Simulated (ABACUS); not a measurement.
## CaS (Oldhamite) under changes of volume

One of the cells (22.979 Å³/atom); the others are scaled copies at fixed shape and fractional positions:

```
CELL_PARAMETERS angstrom
0.00000 2.84300 2.84300
2.84300 0.00000 2.84300
2.84300 2.84300 0.00000
ATOMIC_POSITIONS crystal
Ca 0.00000 0.00000 0.00000
S 0.50000 0.50000 0.50000
```

* Program: ABACUS 3.10.1
* Functional: PBE
* Potentials or basis: PseudoDojo NC SR 0.4.1 PBE standard
* Cutoff: 1361 eV
* Density cutoff: 5442 eV
* Basis: TZDP LCAO (the cutoffs set its grid)
* k mesh: 8 × 8 × 8
* Occupations: fermi-dirac, width 0.05 eV
* Spin: no spin polarisation

```csv
volume (Å³/atom),energy over the lowest point (meV/atom),pressure (GPa),gap on the mesh (eV)
21.600,24.59,5.0,2.20
22.060,12.54,3.5,2.25
22.519,?,?,?
22.979,0.62,0.8,2.35
23.439,0.00,-0.4,2.40
23.898,2.51,-1.4,2.44
24.358,7.84,-2.3,2.47
```

Task: What does the run at 22.519 Å³/atom give?

Result: Energy over the lowest point 4.68 meV/atom; pressure 2.1 GPa; gap on the mesh 2.30 eV.

Worked out: A Birch-Murnaghan fit of order 3 (a polynomial in V^(-2/3)) to the other rows has its minimum at 23.29 Å³/atom with B0 = V·E''(V) = 57 GPa and B' = 3.9. It gives 4.69 meV/atom at 22.519 Å³/atom, against the run's 4.68, and -dE/dV = 2.1 GPa, against 2.1. A parabola through the other rows of the gap, of slope 2.43 eV per unit of ln V there, gives 2.31 eV, against the run's 2.30.

Energies are extrapolated to zero smearing.

Caveats: the atomic orbitals were generated for these runs and aren't a published set; the basis of atomic orbitals isn't converged, which shifts pressures, moduli and gaps.

A mesh can miss the band edges.

Cost: 7 timed runs behind this (PBE equation of state; inputs of 2 atoms) needed 12 to 16 s of wall time each (median 14 s), on 4 MPI ranks of AMD EPYC 7B13 (Zen 3). Launch command: `OMP_NUM_THREADS=1 mpirun -np 4 abacus > log`. The hosts were shared with other jobs, which can slow a run.
